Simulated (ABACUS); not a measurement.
# SiO2 (P3_221) in ABACUS: single point with r2SCAN

Aim: the single point of SiO2 with r2SCAN.

Everything below comes from runs of ABACUS 3.10.1. Logs are shortened: lines on timing, memory, paths and dates and some standing lists are left out, and cuts for length are marked.

## 1. Starting point

The structure is trigonal, space group P3_221 (No. 154). The conventional cell has a = 4.917 Å, b = 4.917 Å, c = 5.432 Å, α = 90.00°, β = 90.00°, γ = 120.00°. Si (site symmetry 2) is surrounded by 4 O at 1.61 to 1.62 Å. Around O (site symmetry 1) lie 2 Si at 1.61 to 1.62 Å.

The cell comes from a database or a generator and needn't be the stable form of this composition.

## 2. Single point, r2SCAN

File run_abacus.py:

```python
"""ABACUS run from a structure file: ASE reads it, the script writes STRU, KPT and INPUT."""
import re
import subprocess
from ase.io import read
from ase.units import Bohr

atoms = read("SiO2.cif")
atoms = atoms[(-atoms.numbers).argsort(kind="stable")]  # ABACUS lists atoms element by element
pseudo = {'Si': 'Si_ONCV_PBE-1.2.upf', 'O': 'O_ONCV_PBE-1.2.upf'}
orbital = {}
magmoms = None
kmesh = [4, 4, 3]
params = {
    'suffix': 'SiO2',
    'calculation': 'scf',
    'basis_type': 'pw',
    'pseudo_dir': './',
    'symmetry': 1,
    'dft_functional': 'MGGA_X_R2SCAN+MGGA_C_R2SCAN',
    'ecutwfc': 97,
    'pseudo_rcut': 7,
    'nspin': 1,
    'nbands': 35,
    'ks_solver': 'dav',
    'smearing_method': 'fd',
    'smearing_sigma': 0.00367493,
    'scf_thr': 1e-08,
    'scf_nmax': 100,
    'mixing_type': 'broyden',
    'mixing_beta': 0.7,
    'cal_force': 1,
    'cal_stress': 1,
    'mixing_tau': 1,
    'out_chg': 1,
    'kpar': 4,
}

symbols = atoms.get_chemical_symbols()
elements = list(dict.fromkeys(symbols))
lines = ["ATOMIC_SPECIES"] + [f"{e} {atoms.get_masses()[symbols.index(e)]:.4f} {pseudo[e]}" for e in elements]
if orbital:
    lines += ["", "NUMERICAL_ORBITAL"] + [orbital[e] for e in elements]
lines += ["", "LATTICE_CONSTANT", f"{1 / Bohr:.10f}", "", "LATTICE_VECTORS"]
lines += [" ".join(f"{x:.10f}" for x in v) for v in atoms.cell]
lines += ["", "ATOMIC_POSITIONS", "Direct"]
for e in elements:
    lines += ["", e, "0.0", str(symbols.count(e))]
    for i, p in enumerate(atoms.get_scaled_positions(wrap=False)):
        if symbols[i] == e:
            mag = "" if magmoms is None else " mag " + " ".join(str(x) for x in (magmoms[i] if isinstance(magmoms[i], list) else [magmoms[i]]))
            lines.append(" ".join(f"{x:.10f}" for x in p) + " 1 1 1" + mag)
open("STRU", "w").write("\n".join(lines) + "\n")
open("KPT", "w").write("K_POINTS\n0\nGamma\n%d %d %d 0 0 0\n" % tuple(kmesh))
open("INPUT", "w").write("INPUT_PARAMETERS\n" + "".join(f"{k:<20s}{v}\n" for k, v in params.items()))

done = subprocess.run(['mpirun', '-np', '4', 'abacus'])
if done.returncode:
    raise SystemExit(done.returncode)
log = open("OUT.SiO2/running_scf.log").read()
print("final energy (eV):", re.findall(r"FINAL_ETOT_IS (\S+)", log))
```

File SiO2.cif:

```cif
data_SiO2
_cell_length_a 4.91655781
_cell_length_b 4.91655781
_cell_length_c 5.43162525
_cell_angle_alpha 90.00000000
_cell_angle_beta 90.00000000
_cell_angle_gamma 120.00000000
_space_group_name_H-M_alt 'P1'
_space_group_name_Hall 'P 1'
_space_group_IT_number 1
loop_
_space_group_symop_operation_xyz
'x,y,z'
loop_
_atom_site_label
_atom_site_type_symbol
_atom_site_symmetry_multiplicity
_atom_site_Wyckoff_symbol
_atom_site_fract_x
_atom_site_fract_y
_atom_site_fract_z
_atom_site_occupancy
Si1 Si 1 a 0.4687982300 0.0000000000 0.6666666667 1
Si2 Si 1 a 0.5312017700 0.5312017700 0.0000000000 1
Si3 Si 1 a 0.0000000000 0.4687982300 0.3333333333 1
O1 O 1 a 0.7314397900 0.1445383600 0.4521804000 1
O2 O 1 a 0.8554616400 0.5869014300 0.1188470667 1
O3 O 1 a 0.4130985700 0.2685602100 0.7855137333 1
O4 O 1 a 0.2685602100 0.4130985700 0.2144862667 1
O5 O 1 a 0.5869014300 0.8554616400 0.8811529333 1
O6 O 1 a 0.1445383600 0.7314397900 0.5478196000 1
```

Potentials or basis: SG15 ONCV 1.2 PBE, plane waves.

Started as:

```console
$ OMP_NUM_THREADS=1 python run_abacus.py > log
```

running log:

```text
ABACUS v3.10.1

               Atomic-orbital Based Ab-initio Computation at UStc

 ------------------------------------------------------------------------------------

 READING GENERAL INFORMATION
                           global_out_dir = OUT.SiO2/
                           global_in_card = INPUT
                               pseudo_dir = ./
                              orbital_dir =
                                    DSIZE = 4
                                    GSIZE = 1

 READING UNITCELL INFORMATION
                                    ntype = 2
                  lattice constant (Bohr) = 1.88973
              lattice constant (Angstrom) = 1

 READING ATOM TYPE 1
                               atom label = Si
                      L=0, number of zeta = 1
                      L=1, number of zeta = 1
                      L=2, number of zeta = 1
             number of atom for this type = 3

 READING ATOM TYPE 2
                               atom label = O
                      L=0, number of zeta = 1
                      L=1, number of zeta = 1
                      L=2, number of zeta = 1
             number of atom for this type = 6

                        TOTAL ATOM NUMBER = 9
DIRECT COORDINATES
    atom                   x                   y                   z     mag                  vx                  vy                  vz
taud_Si1            0.4687982300        0.0000000000        0.6666666667  0.0000        0.0000000000        0.0000000000        0.0000000000
taud_Si2            0.5312017700        0.5312017700        0.0000000000  0.0000        0.0000000000        0.0000000000        0.0000000000
taud_Si3            0.0000000000        0.4687982300        0.3333333333  0.0000        0.0000000000        0.0000000000        0.0000000000
taud_O1            0.7314397900        0.1445383600        0.4521804000  0.0000        0.0000000000        0.0000000000        0.0000000000
taud_O2            0.8554616400        0.5869014300        0.1188470667  0.0000        0.0000000000        0.0000000000        0.0000000000
taud_O3            0.4130985700        0.2685602100        0.7855137333  0.0000        0.0000000000        0.0000000000        0.0000000000
taud_O4            0.2685602100        0.4130985700        0.2144862667  0.0000        0.0000000000        0.0000000000        0.0000000000
taud_O5            0.5869014300        0.8554616400        0.8811529333  0.0000        0.0000000000        0.0000000000        0.0000000000
taud_O6            0.1445383600        0.7314397900        0.5478196000  0.0000        0.0000000000        0.0000000000        0.0000000000

                          Volume (Bohr^3) = 767.325
                             Volume (A^3) = 113.706

 Lattice vectors: (Cartesian coordinate: in unit of a_0)
             +4.91656                  +0                  +0
             -2.45828            +4.25786                  +0
                   +0                  +0            +5.43163
 Reciprocal vectors: (Cartesian coordinate: in unit of 2 pi/a_0)
            +0.203394            +0.11743                  -0
                   -0            +0.23486                  -0
                   +0                  -0           +0.184107
 The esolver type has been set to : ksdft_pw

                PAO radial cut off (Bohr) = 7

 Read in pseudopotential file is Si_ONCV_PBE-1.2.upf
                     pseudopotential type = NC
          exchange-correlation functional = PBE
                 nonlocal core correction = 0
                        valence electrons = 4
                                     lmax = 1
                           number of zeta = 0
                     number of projectors = 4
                           L of projector = 0
                           L of projector = 0
                           L of projector = 1
                           L of projector = 1
 XC functional updated to : MGGA_X_R2SCAN+MGGA_C_R2SCAN
          exchange-correlation functional = MGGA_X_R2SCAN+MGGA_C_R2SCAN
                PAO radial cut off (Bohr) = 7

 Read in pseudopotential file is O_ONCV_PBE-1.2.upf
                     pseudopotential type = NC
          exchange-correlation functional = PBE
                 nonlocal core correction = 0
                        valence electrons = 6
                                     lmax = 1
                           number of zeta = 0
                     number of projectors = 4
                           L of projector = 0
                           L of projector = 0
                           L of projector = 1
                           L of projector = 1
 XC functional updated to : MGGA_X_R2SCAN+MGGA_C_R2SCAN
          exchange-correlation functional = MGGA_X_R2SCAN+MGGA_C_R2SCAN
     initial pseudo atomic orbital number = 0

 SETUP THE ELECTRONS NUMBER
            electron number of element Si = 4
      total electron number of element Si = 12
             electron number of element O = 6
       total electron number of element O = 36
            AUTOSET number of electrons:  = 48
                           occupied bands = 24
                                   NBANDS = 35
                                   NLOCAL = 81

[... 71 lines left out ...]
                                       S6 = 0
               POINT GROUP IN SPACE GROUP = D_3

 SETUP K-POINTS
                                    nspin = 1
                   Input type of k points = Monkhorst-Pack(Gamma)
                                   nkstot = 48
                       right hand lattice = 1
(for reciprocal lattice: )
                             BRAVAIS TYPE = 4
                     BRAVAIS LATTICE NAME = 04. Hexagonal cell
                                    ibrav = 4
                       right hand lattice = 1
(for k-lattice: )
                             BRAVAIS TYPE = 4
                     BRAVAIS LATTICE NAME = 04. Hexagonal cell
                                    ibrav = 4
                       right hand lattice = 1
                        ROTATION MATRICES = 24
                               nkstot_ibz = 9
K-POINTS REDUCTION ACCORDING TO SYMMETRY
     IBZ    DIRECT_X    DIRECT_Y    DIRECT_Z  WEIGHT  ibz2bz
       1  0.00000000  0.00000000  0.00000000  0.0208       0
       2 -0.25000000  0.25000000  0.00000000  0.1250       1
       3  0.50000000  0.50000000  0.00000000  0.0625       2
       4  0.50000000  0.25000000  0.00000000  0.1250       5
       5  0.00000000  0.00000000  0.33333333  0.0417      16
       6 -0.25000000  0.25000000  0.33333333  0.1250      17
       7  0.50000000  0.50000000  0.33333333  0.1250      18
       8  0.25000000 -0.25000000  0.33333333  0.1250      19
       9  0.50000000  0.25000000  0.33333333  0.2500      21

                               nkstot now = 9
[... K-POINTS DIRECT COORDINATES: 9 rows ...]

           k-point number in this process = 3
       minimum distributed K point number = 2
[... stars of the k points ...]

[... K-POINTS CARTESIAN COORDINATES: 3 rows ...]

[... K-POINTS DIRECT COORDINATES: 3 rows ...]

 SETUP PLANE WAVES FOR WAVE FUNCTIONS
     energy cutoff for wavefunc (unit:Ry) = 97
              fft grid for wave functions = [ 60, 60, 72 ]
                    number of plane waves = 15143
                         number of sticks = 661

 PARALLEL PW FOR WAVE FUNCTIONS
     PROC   COLUMNS(POT)             PW
        1            661          15143
 --------------- sum -------------------
        1            661          15143

 SETUP NONLOCAL PSEUDOPOTENTIALS IN PLANE WAVE BASIS
 Si non-local projectors:
 projector 1 L=0
 projector 2 L=0
 projector 3 L=1
 projector 4 L=1
 O non-local projectors:
 projector 1 L=0
 projector 2 L=0
 projector 3 L=1
 projector 4 L=1
      TOTAL NUMBER OF NONLOCAL PROJECTORS = 72

 Init Non-Local PseudoPotential table :
 Init Non-Local-Pseudopotential done.

                                     npwx = 12399

 -------------------------------------------
 SELF-CONSISTENT
 -------------------------------------------
                                 init_chg = atomic

 PW ALGORITHM --------------- ION=   1  ELEC=   1--------------------------------

 Density error is 1.94105022408
                          Error Threshold = 0.01
----------------------------------------------------------
     Energy           Rydberg                 eV
----------------------------------------------------------
 E_KohnSham     -215.7335528503      -2935.2055685482
 E_Harris       -199.4917685413      -2714.2247562586
 E_Fermi        0.0906905230         1.2339078673
----------------------------------------------------------
[... 63 lines left out ...]
 Density error is 8.25770983552e-09
                          Error Threshold = 3.382670781e-10
----------------------------------------------------------
     Energy           Rydberg                 eV
----------------------------------------------------------
 E_KohnSham     -216.3716678043      -2943.8875679010
 E_KS(sigma->0) -216.3716678043      -2943.8875679010
 E_Harris       -216.3709735435      -2943.8781219986
 E_band         -18.0378531610       -245.4175826771
 E_one_elec     -104.2311453392      -1418.1374856796
 E_Hartree      77.7284808696        1057.5502367101
 E_xc           -50.9494248600       -693.2024879192
 E_Ewald        -138.9195784746      -1890.0978310123
 E_entropy(-TS) -0.0000000000        -0.0000000000
 E_descf        0.0000000000         0.0000000000
 E_exx          0.0000000000         0.0000000000
 E_Fermi        0.2418814548         3.2909660256
----------------------------------------------------------

 charge density convergence is achieved
 final etot is -2943.8875679 eV
 EFERMI = 3.2909660256 eV

 STATE ENERGY(eV) AND OCCUPATIONS    NSPIN == 1
 1/3 kpoint (Cartesian) = 0.0000 0.0000 0.0000 (12399 pws)
       1       -18.5096      0.0416667
       2       -17.0210      0.0416667
       3       -17.0210      0.0416667
       4       -16.3917      0.0416667
       5       -16.3683      0.0416667
       6       -16.3683      0.0416667
[... 101 lines left out ...]
      34        15.5769        0.00000
      35        15.7120        0.00000

------------------------------------------------------------------------------------------
 TOTAL-FORCE (eV/Angstrom)
------------------------------------------------------------------------------------------
                       Si1         0.0429635199         0.0000000000         0.0000000000
                       Si2        -0.0214817599        -0.0372074996         0.0000000000
                       Si3        -0.0214817599         0.0372074996         0.0000000000
                        O1         0.0524315911        -0.0769945479        -0.0645366484
                        O2         0.0404634389         0.0839043638        -0.0645366484
                        O3        -0.0928950299        -0.0069098159        -0.0645366484
                        O4         0.0404634389        -0.0839043638         0.0645366484
                        O5         0.0524315911         0.0769945479         0.0645366484
                        O6        -0.0928950299         0.0069098159         0.0645366484
------------------------------------------------------------------------------------------

----------------------------------------------------------------
 TOTAL-STRESS (KBAR)
----------------------------------------------------------------
        16.9218288367         0.0000000000         0.0000000000
        -0.0000000000        16.9218288370         0.0000000000
        -0.0000000000        -0.0000000000        14.2753398220
----------------------------------------------------------------
 TOTAL-PRESSURE: 16.039666 KBAR

 --------------------------------------------
 !FINAL_ETOT_IS -2943.8875679010434396 eV
 --------------------------------------------
```

Wall time 2.8 min (4 MPI ranks of Intel Xeon Platinum 8259CL at 2.50GHz (Skylake/Cascade Lake), shared host); peak memory 1 GiB.

What came out:

| Property | Result |
| --- | --- |
| Free energy | -2943.8876 eV |
| Pressure | 1.6 GPa |
| Largest force | 0.113 eV/Å |
| Band gap on the k mesh | 6.55 eV, indirect (least direct gap 6.83 eV) |

Forces in eV/Å, atoms in the order of the input:
```
Si   0.043  0.000  0.000
Si  -0.021 -0.037  0.000
Si  -0.021  0.037  0.000
O    0.052 -0.077 -0.065
O    0.040  0.084 -0.065
O   -0.093 -0.007 -0.065
O    0.040 -0.084  0.065
O    0.052  0.077  0.065
O   -0.093  0.007  0.065
```

Caveat: the potentials were made for another functional, which shifts forces and pressure; an odd mesh through Γ misses points on the zone boundary, where band edges often lie.
